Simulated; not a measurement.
# CsPbF3: the cell at several levels of theory

One table from this session's results is given with a row withheld; the runs are named, their logs left out.

Code: an electronic-structure code. PAW datasets, plane waves, zero pressure. No spin polarisation and no zero-point or thermal motion.

## The cell

It is cubic, Pm-3m (No. 221); a = 4.775 Å in the conventional setting, 21.77 Å³ an atom. Around Cs lie 12 F at 3.38 Å; around Pb lie 6 F at 2.39 Å; around F lie 2 Pb at 2.39 Å and 4 Cs at 3.38 Å.

As a file:

```cif
data_structure
_symmetry_space_group_name_H-M 'P 1'
_symmetry_Int_Tables_number 1
_cell_length_a 4.7748
_cell_length_b 4.7748
_cell_length_c 4.7748
_cell_angle_alpha 90.000
_cell_angle_beta 90.000
_cell_angle_gamma 90.000
_cell_volume 108.86
loop_
_atom_site_label
_atom_site_type_symbol
_atom_site_fract_x
_atom_site_fract_y
_atom_site_fract_z
_atom_site_occupancy
Cs1 Cs 0.50000 0.50000 0.50000 1
Pb1 Pb 0.00000 0.00000 0.00000 1
F1 F 0.50000 0.00000 0.00000 1
F2 F 0.00000 0.50000 0.00000 1
F3 F 0.00000 0.00000 0.50000 1
```

Set-up of the first run:

input.yaml reads:

```yaml
crystal:
  lattice:
    - [4.7748, 0.0, 0.0]
    - [0.0, 4.7748, 0.0]
    - [0.0, 0.0, 4.7748]
  atoms:
    - { symbol: Cs, position: [0.5, 0.5, 0.5] }
    - { symbol: Pb, position: [0.0, 0.0, 0.0] }
    - { symbol: F, position: [0.5, 0.0, 0.0] }
    - { symbol: F, position: [0.0, 0.5, 0.0] }
    - { symbol: F, position: [0.0, 0.0, 0.5] }
kpoints:
  mp_grid: { grid: [6, 6, 6] }
hamiltonian:
  xc: pbe
scf:
  occupations: { method: fermi_dirac, width: 0.02 }
relax:
  f_tol: 0.005
  cell: {}
output:
  write_density: true
  write_potential: true
  elf: true
  volumetric_format: npy
```

Command:

```bash
dft run input.yaml --threads 2 --pin off --max-ram 29491MiB --backend cpu --events-out ev --progress --plain --runs-dir out
```

Among the steps run: Relaxation with PBE; Relaxation with r2SCAN; PBEsol: cell and atoms; Relaxation with LDA.

One of the session's tables, all rows but one given; the rest of the session is left out.

| level | a (Å) | volume (Å³/atom) |
| --- | --- | --- |
| PBE | ? | ? |
| r2SCAN | 4.834 | 22.596 |
| PBEsol | 4.815 | 22.324 |
| LDA | 4.729 | 21.158 |

**Question.** Estimate the row for PBE.

As computed: a (Å): 4.905; volume (Å³/atom): 23.608. In the column «a (Å)» it is the highest.

LDA gives the smallest cell and PBE the largest; they differ by 11.6 % in volume, a mean of 3.7 % in length.

Wall-clock times with 5 atoms in the input: LDA relaxation, 10 s; PBEsol relaxation, 11 s; PBE relaxation, 12 s; r2SCAN relaxation, 13 s. They ran on 2 threads of AMD EPYC 7R13 (Zen 3). The times give a sense of scale, and aren't a controlled comparison. The hosts were shared, so the times are rough. The program was a development build.
